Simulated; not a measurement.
**Two inputs for Sr3ZnIrO6**

This input was run with an electronic-structure code:

```yaml
crystal:
  lattice:
    - [4.8429822607, 2.7960971119, 3.8065914238]
    - [-4.8429822607, 2.7960971119, 3.8065914238]
    - [0.0, -5.5921942238, 3.8065914238]
  atoms:
    - { symbol: Sr, position: [0.612295, 0.887705, 0.25] }
    - { symbol: Sr, position: [0.25, 0.612295, 0.887705] }
    - { symbol: Sr, position: [0.887705, 0.25, 0.612295] }
    - { symbol: Sr, position: [0.387705, 0.112295, 0.75] }
    - { symbol: Sr, position: [0.75, 0.387705, 0.112295] }
    - { symbol: Sr, position: [0.112295, 0.75, 0.387705] }
    - { symbol: Zn, position: [0.75, 0.75, 0.75] }
    - { symbol: Zn, position: [0.25, 0.25, 0.25] }
    - { symbol: Ir, position: [0.5, 0.5, 0.5], spin: 1.0 }
    - { symbol: Ir, position: [0.0, 0.0, 0.0], spin: 1.0 }
    - { symbol: O, position: [0.284677, 0.959573, 0.094155] }
    - { symbol: O, position: [0.094155, 0.284677, 0.959573] }
    - { symbol: O, position: [0.959573, 0.094155, 0.284677] }
    - { symbol: O, position: [0.540427, 0.215323, 0.405845] }
    - { symbol: O, position: [0.405845, 0.540427, 0.215323] }
    - { symbol: O, position: [0.215323, 0.405845, 0.540427] }
    - { symbol: O, position: [0.715323, 0.040427, 0.905845] }
    - { symbol: O, position: [0.905845, 0.715323, 0.040427] }
    - { symbol: O, position: [0.040427, 0.905845, 0.715323] }
    - { symbol: O, position: [0.459573, 0.784677, 0.594155] }
    - { symbol: O, position: [0.784677, 0.594155, 0.459573] }
    - { symbol: O, position: [0.594155, 0.459573, 0.784677] }
magnetization:
  spin_polarized: true
kpoints:
  mp_grid: { grid: [5, 5, 5] }
scf:
  occupations: { method: fermi_dirac, width: 0.05 }
hamiltonian:
  xc: pbe
  pseudopotentials: { kind: paw }
output:
  forces: true
  stress: true
  populations: true
  efg:
    quadrupole_moments_barn: { Sr: 0.305, Zn: 0.122, Ir: 0.751, O: -0.02558 }
    contact_densities: true
  write_density: true
  write_potential: true
  elf: true
  volumetric_format: npy
total_charge: 1
```

```sh
dft run input.yaml --threads 1 --pin off --max-ram 3072MiB --backend cpu --events-out ev --progress --plain --runs-dir out
```

It converged. Of its output the block on the nuclei alone is shown, without the SCF iterations, energies, forces and stress (one atom of each set):

```
--- PAW observables at the nuclei: V_zz in 10²¹ V/m², potentials from the cell's mean, atoms counted from 1 ---
  atom   1  Sr V_zz =    +3.272849   η = 0.0001   by run symmetry: allowed   C_q = +24.1368 MHz
            electrostatic potential = -5512.854580 V   contact ρ = 401063.154360 e/Å³   contact ρ_s (e/Å³): all electrons +0.055404, valence +0.055609
  atom   7  Zn V_zz =    -3.228938   η = 0.0000   by run symmetry: allowed   C_q = -9.5252 MHz
            electrostatic potential = -3946.689301 V   contact ρ = 166587.738088 e/Å³   contact ρ_s (e/Å³): all electrons -0.444733, valence -0.421042
  atom   9  Ir V_zz =    -7.824316   η = 0.0000   by run symmetry: allowed   C_q = -142.0825 MHz
            electrostatic potential = -15777.994901 V   contact ρ = 11166067.592520 e/Å³   contact ρ_s (e/Å³): all electrons -4.536527, valence -1.841227
  atom  11  O  V_zz =    +6.825420   η = 0.5845   by run symmetry: allowed   C_q = -4.2217 MHz
            electrostatic potential = -626.391751 V   contact ρ = 2158.271956 e/Å³   contact ρ_s (e/Å³): all electrons +0.070936, valence +0.204540
```

Problem. Can these gradients be trusted, and how do they compare with a run on standard settings?

Solution. Only as results of these settings. Against the standard input the change is `total_charge`: not typed → 1. A site carries the number of its first atom; V_zz in 10²¹ V/m².

```json
{"site": "Sr", "atom": "1", "V_zz standard": "3.42", "η standard": "0.01", "V_zz here": "3.27", "η here": "0.00"}
{"site": "Zn", "atom": "7", "V_zz standard": "-3.36", "η standard": "0.00", "V_zz here": "-3.23", "η here": "0.00"}
{"site": "Ir", "atom": "9", "V_zz standard": "-4.34", "η standard": "0.00", "V_zz here": "-7.82", "η here": "0.00"}
{"site": "O", "atom": "11", "V_zz standard": "6.61", "η standard": "0.66", "V_zz here": "6.83", "η here": "0.58"}
```

The largest change of V_zz is on Ir, from -4.34 to -7.82. In per cent, |V_zz| changes by -4 on Sr, -4 on Zn, +80 on Ir, +3 on O (all sites that start above 2). The changed cell holds a charge of +1 on a uniform background, so it isn't the neutral crystal. At these positions the changed run has forces up to 0.6 eV/Å, so its atoms aren't at their own equilibrium. The absolute magnetisation of the cell goes from 2.0 to 3.1 μB. SCF iterations: 12 and 14.

On the reference run: The run finds no gap above 0.1 eV (a metal, or nearly one), so the gradients can move by 10 % or more with the k-mesh. Spin–orbit coupling is left out, which by the program's warning shifts gradients at and beside heavy atoms such as Ir by some per cent, and by up to a factor of two. Semilocal functionals can leave a metal where correlation in the d or f shell opens a gap in the real compound, and that would change the values at and beside Ir. All moments are parallel here, as the start or the cell imposes; many such compounds order antiparallel, where fields and spin densities carried over to other atoms largely cancel. The magnetic order is the one that the run reached from its start moments, not necessarily the measured one (the real compound may not order at all).

Timing: of two timed runs behind this (inputs of 22 atoms), the shorter took 3.3 min of wall time and the longer 3.8 min, on one thread of Arm Neoverse V2. The hosts were shared with other jobs. The program was a development build.
